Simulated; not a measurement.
# What moves the pressure of LiPd?

```xyz
2
Lattice="2.7762 0.0000 0.0000 -1.3881 2.4043 0.0000 0.0000 0.0000 4.1062" Properties=species:S:1:pos:R:3 pbc="T T T"
Li    0.0000    0.0000    0.0000
Pd    0.0000    1.6029    2.0531
```

Atoms are numbered in the order listed.

The cell is the one relaxed in the Materials Project (mp-2744), not relaxed further here; entries there can be hypothetical.

Spin polarisation is left out, and whether a magnetic state lies lower isn't shown here.

All numbers below come from an electronic-structure code, DFT, r2SCAN, all-electron LAPW, scalar-relativistic.

Numerical set-up: a Γ-centred 15×15×9 k mesh, Fermi–Dirac smearing of 0.05 eV, basis error target 1 meV/atom, no spin polarisation.

In this reference run the pressure is 0.0 GPa (positive in compression). Each change below is made alone, on the same k mesh, with fractional coordinates held unless an atom is moved; x, y and z are the Cartesian axes.

Problem. One change shifts the pressure by +1.9 GPa. Which?
A. functional pbesol
B. functional lda
C. volume scaled by 0.98
D. no relativity
E. functional pbe

Solution. C. The others give: functional lda, -5.5 GPa; functional pbesol, -1.8 GPa; functional pbe, +2.4 GPa; no relativity, +4.9 GPa.

Run times: 6 timed runs behind this (inputs of 2 atoms) took 36 to 47 s of wall time each (median 40 s), on one thread (processor not recorded). Launch command of the longest: `dft run input.yaml --threads 1 --pin off --max-ram 2048MiB --backend cpu --events-out ev --progress --plain --runs-dir out`. The program was a development build.
